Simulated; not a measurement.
(001) slab cut from the bulk of Hf$_{3}$N$_{2}$, 15 Å of vacuum:

```
CELL_PARAMETERS angstrom
3.19335 0.00000 0.00000
-1.59667 2.76552 0.00000
0.00000 0.00000 32.93040
ATOMIC_POSITIONS crystal
Hf 0.66667 0.33333 0.22775
Hf 0.00000 0.00000 0.30410
N 0.33333 0.66667 0.34396
Hf 0.66667 0.33333 0.38296
N 0.00000 0.00000 0.42196
Hf 0.33333 0.66667 0.46183
Hf 0.66667 0.33333 0.53817
N 0.00000 0.00000 0.57804
Hf 0.33333 0.66667 0.61704
N 0.66667 0.33333 0.65604
Hf 0.00000 0.00000 0.69590
Hf 0.33333 0.66667 0.77225
```

These are results of DFT PBEsol, scalar-relativistic, plane waves, PAW, not measurements. Settings: cutoff 420 eV, Γ-centred mesh 12×12×1 on the computed 12-atom cell, Gaussian smearing of 0.10 eV; no spin polarisation. A dipole correction removes the field between periodic images along c.

This base run converges in 10 iterations with a largest force of 0.574 eV/Å and a work function of 4.46 eV on the top face.

One setting at a time is then changed, some of them on purpose to poor values; changes count from the base run, energies are extrapolated to zero smearing, atoms stay where they are, and risky runs are capped at 50 to 100 iterations. The slab isn't stoichiometric (Hf2N).

Question: What happens with field of 0.1 V/Å along c?

Answer: It converges in 12 iterations; ΔE (meV/atom) -0.5, largest force (eV/Å) 0.579, largest change of a force (eV/Å) 0.005.

Question: What happens with vacuum of 7 Å?

Answer: It converges in 10 iterations; ΔE (meV/atom) -0.4, Δφ top (eV) -0.47, largest force (eV/Å) 0.578, largest change of a force (eV/Å) 0.021.

Question: What happens with the slab thickened to 17 atoms (same faces, atoms at the bulk's places)?

Answer: It converges in 10 iterations; Δφ top (eV) 0.00, largest force (eV/Å) 0.544.

Question: What happens with cutoff 200 eV?

Answer: It converges in 10 iterations; ΔE (meV/atom) +4826.1, Δφ top (eV) +0.13, largest force (eV/Å) 0.429, largest change of a force (eV/Å) 0.410.

Question: What happens with no dipole correction, vacuum of 15 Å?

Answer: It converges in 10 iterations; ΔE (meV/atom) 0.0, largest force (eV/Å) 0.574, largest change of a force (eV/Å) 0.000.

Spin-orbit coupling is left out, which matters for the bands of heavy elements. The smearing is narrow for a metal on this mesh. In some of the runs (vacuum 7, cutoff 200) charge leaks into the vacuum, so their work functions can be off.

Cost: 8 runs of about 6.7 core-minutes in all, on Intel Xeon 6975P-C (Granite Rapids) (shared hosts).